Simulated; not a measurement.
## Zone-centre modes in AlBO3

Computed with DFT PBE, scalar-relativistic, plane waves, PAW. Settings: plane waves to 420 eV, k-mesh 6×6×6 (Γ-centred), Gaussian smearing 0.05 eV. No spin polarisation.

The undisturbed cell (relaxed at this level; it needn't be the usual structure):

```
Al B O
1.0
     2.25257    1.30052    4.64000
    -2.25257    1.30052    4.64000
     0.00000   -2.60104    4.64000
Al B O
2 2 6
Direct
  0.50000 0.50000 0.50000
  0.00000 0.00000 0.00000
  0.75000 0.75000 0.75000
  0.25000 0.25000 0.25000
  0.44231 0.05769 0.75000
  0.75000 0.44231 0.05769
  0.05769 0.75000 0.44231
  0.55769 0.94231 0.25000
  0.25000 0.55769 0.94231
  0.94231 0.25000 0.55769
```

Harmonic modes by finite displacements of 0.02 Å, without the LO–TO term.

Question: At this geometry, is the structure stable against these modes?

Answer: Yes: no mode is imaginary beyond 10 cm⁻¹, and only the three translations lie near zero.

Question: List the wavenumbers in cm⁻¹.

Answer: 0, 0, 0, 303, 303, 323, 323, 342, 377, 377, 420, 420, 429, 443, 443, 470, 480, 510, 662, 662, 672, 691, 691, 727, 907, 930, 1222, 1222, 1228, 1228.

Cost: 1 run of about 2.7 core-minutes, on Arm Neoverse V1 (shared hosts).